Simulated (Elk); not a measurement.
**HfOs: equation of state with PBE**

HfOs:

```xyz
2
Lattice="3.2390 0.0000 0.0000 0.0000 3.2390 0.0000 0.0000 0.0000 3.2390" Properties=species:S:1:pos:R:3 pbc="T T T"
Os    1.6195    1.6195    1.6195
Hf    0.0000    0.0000    0.0000
```

```
Program             : Elk 11.2.3 (patched build)
Task                : equation of state
Functional          : PBE
Potentials or basis : APW+lo converged
rgkmax              : 10
k mesh              : 8 × 8 × 8
Occupations         : fermi-dirac, width 0.05 eV
Spin                : no spin polarisation
Muffin-tin radii    : Hf 2.48, Os 2.48 bohr
gmaxvr              : 20
lmaxapw             : 10
lmaxo               : 8
nrmtscf             : 1.5
nxlo                : 2
lorbcnd             : yes
nempty              : 8
epspot              : 1e-06
epsengy             : 1e-05
maxscl              : 120
tforce              : yes
```

```yaml
Equilibrium_volume: 17.33 Å³/atom
Bulk_modulus: 222 GPa
Pressure_derivative_of_the_bulk_modulus: "4.1 (rough: it moves with the points fitted)"
```

Energy against volume, from the lowest point:
```
volume (Å³/atom)  energy (meV/atom)
          15.971              84.18
          16.311              45.77
          16.651              19.46
          16.990               4.58
          17.330               0.00
          17.670               4.58
          18.010              17.35
```

All runs of the series together: 3.7 min on 4 threads of Arm Neoverse V1, on a shared host.

The run has no spin-orbit coupling, so splittings on Hf, Os are missing. PBE usually gives volumes a little too large and moduli too small.
